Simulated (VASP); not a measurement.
**ScAl: single point with PBE**

The system is ScAl.

```
Sc Al
1.0
     3.47146    0.00000    0.00000
     0.00000    3.47146    0.00000
     0.00000    0.00000    3.37035
Sc Al
1 1
Direct
  0.50000 0.50000 0.50000
  0.00000 0.00000 0.00000
```

The cell comes from a database or a generator and needn't be the stable form of this composition.

The cell isn't the ideal one: strain +0.030 along x and y, +0.000 along z, atoms carried along.

```yaml
Program: VASP 6.6.1
Task: single point
Functional: PBE
Potentials_or_basis: VASP PAW PBE potentials, release 64 (Sc_sv, Al)
Cutoff: 520 eV
k_mesh: 14 × 14 × 14
Occupations: gaussian, width 0.15 eV
Spin: no spin polarisation
Dipole_correction: no
Further_INCAR_settings: ALGO = Fast; EDIFF = 1e-06; NBANDS = 14
```

```yaml
Pressure: -3.4 GPa
Band_gap_on_the_k_mesh: none (metal or under the smearing width)
```

Stress tensor (GPa, compression positive):
```
-3.60  0.00  0.00
 0.00 -3.60  0.00
 0.00  0.00 -2.97
```

Levels at points of the mesh, in eV from the Fermi level:
| k point | band 4 | band 5 | band 6 | band 7 | band 8 | band 9 | band 10 | band 11 |
| --- | --- | --- | --- | --- | --- | --- | --- | --- |
| (0.00, 0.00, 0.00) | -28.20 | -8.25 | -0.62 | -0.56 | 2.43 | 2.57 | 2.57 | 3.26 |
| (0.50, 0.00, 0.00) | -28.19 | -5.71 | -4.44 | 0.25 | 0.60 | 0.95 | 2.76 | 3.41 |
| (0.50, 0.50, 0.00) | -28.18 | -4.74 | -1.94 | -1.94 | -0.87 | 1.60 | 1.60 | 3.33 |
| (0.00, 0.00, 0.50) | -28.22 | -5.47 | -4.38 | 0.33 | 0.63 | 0.63 | 2.67 | 3.70 |
| (0.50, 0.00, 0.50) | -28.21 | -4.55 | -1.89 | -1.75 | -0.78 | 1.35 | 1.41 | 3.42 |
| (0.50, 0.50, 0.50) | -28.32 | -2.42 | -2.40 | -2.40 | -0.74 | 2.70 | 2.70 | 2.79 |

It took 110 s on 1 thread of Intel(R) Xeon(R) Platinum 8488C (Sapphire Rapids), with other jobs on the host, peak memory 0.28 GiB.
